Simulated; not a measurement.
## What moves the field gradients of ZrO2?

Cell of run 1: a Materials Project structure (computed, not necessarily an observed phase), atoms as given.

```cif
data_ZrO2
_symmetry_space_group_name_H-M 'Pbca'
_symmetry_Int_Tables_number 61
_cell_length_a 5.5540
_cell_length_b 9.9822
_cell_length_c 5.7836
_cell_angle_alpha 90.000
_cell_angle_beta 90.000
_cell_angle_gamma 90.000
loop_
_atom_site_label
_atom_site_type_symbol
_atom_site_symmetry_multiplicity
_atom_site_Wyckoff_symbol
_atom_site_fract_x
_atom_site_fract_y
_atom_site_fract_z
Zr Zr 8 c 0.1485 0.1298 0.9066
O9 O 8 c 0.8289 0.0152 0.8460
O11 O 8 c 0.4765 0.2318 0.8765
```

One atom of each set is listed.

Relaxed positions (PBE, cell held):

Zr (0.1474, 0.1298, 0.9064)
O9 (0.8284, 0.0144, 0.8451)
O11 (0.4751, 0.2320, 0.8766)

All runs are DFT with the program (plane waves and PAW, scalar-relativistic unless spin–orbit coupling is named, Γ-centred meshes, Fermi–Dirac smearing where given) in this cell.

Run 1: PBE, gradients read without the response of the cores, atoms as given; 420 eV, 5×3×4 k-points, smearing 0.02 eV.
Run 2: PBE, gradients read without the response of the cores, atoms relaxed; 420 eV, 5×3×4 k-points, smearing 0.02 eV.
Run 3: r2SCAN, gradients read without the response of the cores, at the relaxed atoms; 500 eV, 5×3×4 k-points, smearing 0.02 eV.
Run 4: PBE with spin–orbit coupling, gradients read without the response of the cores, at the relaxed atoms; 420 eV, 5×3×4 k-points, smearing 0.02 eV.

```csv
run,Zr V_zz (η),O9 V_zz (η),O11 V_zz (η)
1,5.94 (0.71),0.85 (0.84),-1.44 (0.65)
2,5.79 (0.69),0.89 (0.84),-1.46 (0.65)
3,?,?,?
4,5.80 (0.69),0.89 (0.84),-1.46 (0.65)
```

V_zz in 10²¹ V/m².

(1) Estimate the row of run 3.

Results:

(1) Zr: 5.87 (0.66); O9: 0.79 (0.96); O11: -1.39 (0.52). It lies nearest to run 2, from whose tensors on these sites it differs by 0.15 at most (largest principal value of the difference, on O11). Taken one at a time, the positions of the atoms (as given or relaxed) move the tensors on these sites by up to 0.20 (largest principal value of the change, on Zr), the functional (r2SCAN with its higher cutoff) by 0.15 (O11), spin–orbit coupling by 0.01.

Timing: 4 timed runs behind this (inputs of 24 atoms) took 56 s to 8.2 min of wall time each, on one thread of Intel Xeon Platinum 8259CL (Skylake/Cascade Lake). Launch command: `dft run input.yaml --threads 1 --pin off --max-ram 3072MiB --backend cpu --events-out ev --progress --plain --runs-dir out`. The hosts were shared with other jobs. The program was a development build.
